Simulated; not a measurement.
Set up this calculation, as an ASE script.

```
Task                : equation of state
Functional          : RPBE
Dispersion          : D4
Potentials or basis : built-in PAW
Cutoff              : 420 eV
Density cutoff      : 1680 eV
k mesh              : 8 × 8 × 4
Occupations         : cold, width 0.1 eV
Spin                : no spin polarisation
Driver              : calculator
Eos                 : vinet
```

The structure of HfTe2 lies in POSCAR:

```
HfTe2
1.0
    3.9924001523      0.0000000000      0.0000000000
   -1.9962000762      3.4575199540      0.0000000000
    0.0000000000      0.0000000000      7.0323627100
Hf Te
1 2
Direct
    0.0000000000      0.0000000000      0.0000000000
    0.6666666667      0.3333333333      0.7526993500
    0.3333333333      0.6666666667      0.2473006500
```

The cell is a database's computed one.

These files were run (other wordings do the same):

run.py

```python
import json

import ase.io
import numpy as np
from ase.calculators.calculator import CalculationFailed, Calculator
from ase.stress import full_3x3_to_voigt_6_stress
from ase.units import GPa
from ase.eos import EquationOfState

import dft as az

class DftCalculator(Calculator):
    implemented_properties = ["energy", "free_energy", "forces", "stress", "magmom"]

    def calculate(self, atoms, properties, system_changes):
        super().calculate(atoms, properties, system_changes)
        structure = atoms.copy()
        structure.set_constraint()
        structure.set_momenta(None)
        structure.set_masses(None)
        outcome = (
            az.Crystal.from_ase(structure)
            .calculation()
            .basis(xc_grid=2)
            .kpoints(8, 8, 4)
            .functional("rpbe", dispersion="d4")
            .pseudopotentials(kind="paw")
            .scf(tolerance=2e-10)
            .occupations(method="cold", width=0.1)
            .forces()
            .stress()
            .run(threads=2)
        )
        if not outcome.report["converged"]:
            raise CalculationFailed("SCF not converged")
        report = outcome.report
        self.results = {
            "free_energy": report["lagrangian_ev"],
            "energy": report["lagrangian_ev"],
            "forces": np.array(report["forces_ev_ang"]),
            "stress": -GPa * full_3x3_to_voigt_6_stress(report["stress_gpa"]),
            "magmom": report["magnetization_mub"],
        }

np.set_printoptions(precision=5, suppress=True, linewidth=110)
atoms = ase.io.read("POSCAR", format="vasp")
atoms.calc = DftCalculator()
cell = atoms.cell.copy()
volumes, energies = [], []
for x in (0.94, 0.96, 0.98, 1.0, 1.02, 1.04, 1.06):
    atoms.set_cell(cell * x ** (1 / 3), scale_atoms=True)
    volumes.append(atoms.get_volume() / len(atoms))
    energies.append(atoms.get_potential_energy() / len(atoms))
    print(f"x {x:.2f}  V = {volumes[-1]:.4f} A^3/atom  E = {energies[-1]:.6f} eV/atom  P = {-atoms.get_stress()[:3].mean() / GPa:.3f} GPa")
v0, e0, b0 = EquationOfState(volumes, energies, eos="vinet").fit()
print(f"V0 = {v0:.4f} A^3/atom, E0 = {e0:.6f} eV/atom, B0 = {b0 / GPa:.2f} GPa")
```

Potentials or basis: built-in PAW.

Launch:

```console
$ python run.py
```

Results of the run:

- Equilibrium volume: 31.64 Å³/atom
- Bulk modulus at fixed shape and positions: 63 GPa
- Pressure derivative of the bulk modulus: 4.5

Caveat: the potentials were made for another functional, which shifts forces and pressure; the cell was scaled at fixed shape and fractional positions, which overstates the stiffness of a crystal with free parameters, most of all of layers and chains.

It took 25 s on 2 threads of Arm Neoverse V2, on a shared host, peak memory 0.57 GiB.
